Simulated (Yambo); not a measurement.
A run of Yambo 5.3.0 is set up as follows.

Contents of optics1.in:

```
optics
chi
Chimod= "HARTREE"
% BndsRnXd
 1 | 29 |
%
NGsBlkXd= 3 Ry
% LongDrXd
 1 | 0 | 0 |
%
% QpntsRXd
 1 | 1 |
%
% EnRngeXd
 0 | 20 | eV
%
% DmRngeXd
 0.1 | 0.1 | eV
%
ETStpsXd= 200
```

Contents of scf.in:

```
&CONTROL
  calculation = 'scf'
  prefix = 'pwscf'
  outdir = './tmp'
  pseudo_dir = './pseudo'
/
&SYSTEM
  ibrav = 0
  nat = 2
  ntyp = 2
  ecutwfc = 44
  nbnd = 9
  occupations = 'smearing'
  smearing = 'fd'
  degauss = 0.00367493
  force_symmorphic = .true.
/
&ELECTRONS
  conv_thr = 4d-10
  electron_maxstep = 120
  mixing_beta = 0.5
/
ATOMIC_SPECIES
P     30.9738 P.upf
Al    26.9815 Al.upf
CELL_PARAMETERS angstrom
   0.0000000000    2.7255000000    2.7255000000
   2.7255000000    0.0000000000    2.7255000000
   2.7255000000    2.7255000000    0.0000000000
ATOMIC_POSITIONS crystal
P      0.7500000000    0.7500000000    0.7500000000
Al     0.0000000000    0.0000000000    0.0000000000
K_POINTS automatic
12 12 12 0 0 0
```

File nscf.in:

```
&CONTROL
  calculation = 'nscf'
  prefix = 'pwscf'
  outdir = './tmp'
  pseudo_dir = './pseudo'
/
&SYSTEM
  ibrav = 0
  nat = 2
  ntyp = 2
  ecutwfc = 44
  nbnd = 34
  occupations = 'fixed'
  force_symmorphic = .true.
/
&ELECTRONS
  conv_thr = 1d-08
  diago_full_acc = .true.
  diago_thr_init = 1d-06
/
ATOMIC_SPECIES
P     30.9738 P.upf
Al    26.9815 Al.upf
CELL_PARAMETERS angstrom
   0.0000000000    2.7255000000    2.7255000000
   2.7255000000    0.0000000000    2.7255000000
   2.7255000000    2.7255000000    0.0000000000
ATOMIC_POSITIONS crystal
P      0.7500000000    0.7500000000    0.7500000000
Al     0.0000000000    0.0000000000    0.0000000000
K_POINTS automatic
12 12 12 0 0 0
```

Potentials or basis: PseudoDojo 0.4.1 SR PBEsol standard.

Launch:

```console
$ OMP_NUM_THREADS=1 pw.x -in scf.in > scf.out
$ OMP_NUM_THREADS=1 pw.x -in nscf.in > nscf.out
$ cd tmp/pwscf.save; p2y; mv SAVE ../..; cd ../..
$ OMP_NUM_THREADS=1 yambo
$ OMP_NUM_THREADS=1 yambo -F optics1.in -J optics1 -C optics1_out
```

Problem. Predict the absorption peak.

Solution. 4.42 eV.

Problem. Predict the electronic dielectric constant along the field.

Solution. 7.85.

Problem. Estimate the band gap on the k mesh, mean-field level.

Solution. 1.43 eV, indirect (least direct gap 3.21 eV).

Problem. What does it give for the electronic dielectric constant along the field, independent particles?

Solution. 9.03.

Dielectric function (along the field direction of the input):
```
energy (eV)  real part  imaginary part
       0.30       7.88            0.13
       0.80       8.04            0.14
       1.31       8.39            0.17
       1.81       8.98            0.22
       2.31       9.97            0.31
       2.81      11.77            0.56
       3.32      15.79            1.88
       3.82      18.71            9.26
       4.32      12.48           20.66
       4.82      -1.92           18.20
       5.33      -0.05           11.78
       5.83      -5.44            8.33
       6.33      -4.44            7.72
       6.83      -3.20            5.54
       7.34      -3.31            4.14
       7.84      -3.38            3.75
       8.34      -2.38            2.24
       8.84      -2.04            3.07
       9.35      -1.74            2.01
       9.85      -2.09            1.67
      10.35      -1.39            1.46
      10.85      -1.54            1.18
      11.36      -1.05            1.13
      11.86      -1.00            0.72
      12.36      -0.70            0.60
      12.86      -0.75            0.52
      13.37      -0.55            0.62
      13.87      -0.46            0.38
      14.37      -0.32            0.29
      14.87      -0.09            0.36
      15.38      -0.02            0.37
      15.88      -0.01            0.32
      16.38       0.04            0.31
      16.88       0.08            0.28
      17.39       0.14            0.28
      17.89       0.18            0.22
      18.39       0.23            0.28
      18.89       0.19            0.19
      19.40       0.26            0.15
      20.00       0.34            0.15
```

Caveat: these spectra lack excitons.

**Experimental background.**

From a printed reference work, data compilation, for a bulk crystal of AlP at 4.2 K: band gap 2.505 eV (indirect).

Measured gap of AlP: 2.505 eV (indirect; 4.2 K; a printed reference work, data compilation). This calculation gives 1.43 eV (-1.08 eV). The value is that of PBEsol on a finite k mesh, which can miss the band edges, without temperature or zero-point motion. Semilocal functionals fall short of measured gaps as a rule.

Time and hardware: the Yambo run behind this (2 atoms in its input) needed 12 s on one thread of Arm Neoverse V2. The host was shared with other jobs, which can slow a run. The ground-state run before it isn't counted.
